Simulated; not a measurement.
A plane-wave DFT run (scalar-relativistic PAW potentials unless the input names others): input and command.

```yaml
crystal:
  lattice:
    - [4.0534351367, 0.0, 0.0]
    - [0.0, 4.0534351367, 0.0]
    - [0.0, 0.0, 4.0534351367]
  atoms:
    - { symbol: Mn, position: [0.0, 0.0, 0.0], spin: 4.18 }
    - { symbol: Pt, position: [0.0, 0.5, 0.5], spin: 0.16 }
    - { symbol: Pt, position: [0.5, 0.0, 0.5], spin: 0.16 }
    - { symbol: Pt, position: [0.5, 0.5, 0.0], spin: 0.16 }
basis:
  ecutwfc: 420
kpoints:
  mp_grid: { grid: [12, 12, 12] }
hamiltonian:
  xc: pbe
scf:
  max_iter: 50
output:
  forces: true
  eigenvalues: true
  stress: true
magnetization:
  spin_polarized: true
```

```bash
dft run input.yaml --threads 1 --pin off --max-ram 2560MiB --backend cpu --events-out ev --progress --plain --runs-dir out
```

Problem. What is wrong with this input?

Solution. The program refuses it, because of no occupation method (scf.occupations: {"method": "gaussian", "width": 0.1} → not typed). With the sound run's settings it is accepted.

Abridged log:
```
Error: YAML parse error: `scf.occupations.method` is required: fixed only where the cell keeps a band gap throughout the run, explicit beside scf.occupations.values (under evaluate: without them), else a smearing such as fermi_dirac (scf.occupations.width is optional; its entry in the input reference gives the default)
```